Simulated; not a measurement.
# TiTlWO5F — electric field gradients

The cell is a Materials Project structure (computed, not necessarily an observed phase), atoms as given.

Space group Ima2 (No. 46); a = 7.3678, b = 10.2516, c = 7.4775 Å.

```
site  Wyckoff  site symmetry       x       y       z
  Ti       4b            m..  0.7500  0.2652  0.2506
  Tl       4b            m..  0.2500  0.1461  0.9076
   W       4a            ..2  0.0000  0.0000  0.4869
  O7       8c              1  0.9341  0.1279  0.3243
  O9       4b            m..  0.2500  0.4336  0.0068
 O12       8c              1  0.9354  0.1227  0.6906
   F       4b            m..  0.7500  0.3186  0.5083
```

One atom of each set is listed; the run and its k-mesh use a cell of 18 atoms with edges of 7.34, 7.34, 7.34 Å.

Method: Kohn–Sham DFT, PBE, plane waves and PAW, scalar-relativistic, 420 eV cutoff, Γ-centred 4×4×4 k-points, Fermi–Dirac smearing 0.02 eV.

C_Q = eQV_zz/h, which is 24.18 MHz for Q = 1 b and V_zz = 10²¹ V/m²; η = (V_xx − V_yy)/V_zz.

⁴⁷Ti: I = 5/2, Q = 302.0 mb; ¹⁷O: I = 5/2, Q = -25.58 mb. Q values from Pyykkö, Mol. Phys. 116, 1328 (2018).

**Question.** What field gradients does the calculation give at each kind of site?

**Answer.** 

```
site  atoms                                                                first shell  V_xx, V_yy, V_zz (10²¹ V/m²)     η  C_Q (MHz)
  Ti      2                                     4 O at 1.84–2.03 Å, 2 F at 2.00–2.01 Å            -4.30, -4.41, 8.70  0.01       63.6
  Tl      2  8 O at 2.84–3.48 Å, 1 F at 3.44 Å; also 2 F at 3.78 Å, 4 O at 3.89–3.93 Å            -1.71, -6.10, 7.81  0.56          –
   W      2                                                         6 O at 1.85–2.03 Å          -0.47, -12.05, 12.52  0.92          –
  O7      4             1 W at 1.85 Å, 1 Ti at 2.03 Å, angle 147°; also 1 Tl at 3.34 Å            -0.34, -1.13, 1.46  0.54     -0.906
  O9      2                        2 W at 1.97 Å, angle 139°; also 2 Tl at 3.04–3.11 Å            -1.72, -2.18, 3.90  0.12      -2.41
 O12      4             1 Ti at 1.84 Å, 1 W at 2.03 Å, angle 138°; also 1 Tl at 2.84 Å            -0.75, -1.20, 1.95  0.23      -1.21
   F      2                                            2 Ti at 2.00–2.01 Å, angle 139°            -2.91, -5.46, 8.37  0.30          –
```

At O9 and F V_zz runs parallel to the line that joins its two neighbours (within 1°) in each case. At O12 V_zz points along the longer of its two bonds, to W (within 4°).

Tl, W, F have no stable isotope with a ground-state quadrupole moment in the table, so no C_Q is given.

The largest force is 1.0 eV/Å, so the atoms aren't at the calculated equilibrium and relaxing them would move these values. Spin–orbit coupling is left out, which by the program's warning shifts gradients at and beside heavy atoms such as Tl by some per cent, and by up to a factor of two.

Cost: the run behind this (18 atoms in its input) took 79 s (wall time) on one thread of Arm Neoverse V1. Command: `dft run input.yaml --threads 1 --pin off --max-ram 2560MiB --backend cpu --events-out ev --progress --plain --runs-dir out`. The host was shared with other jobs. The program was a development build.
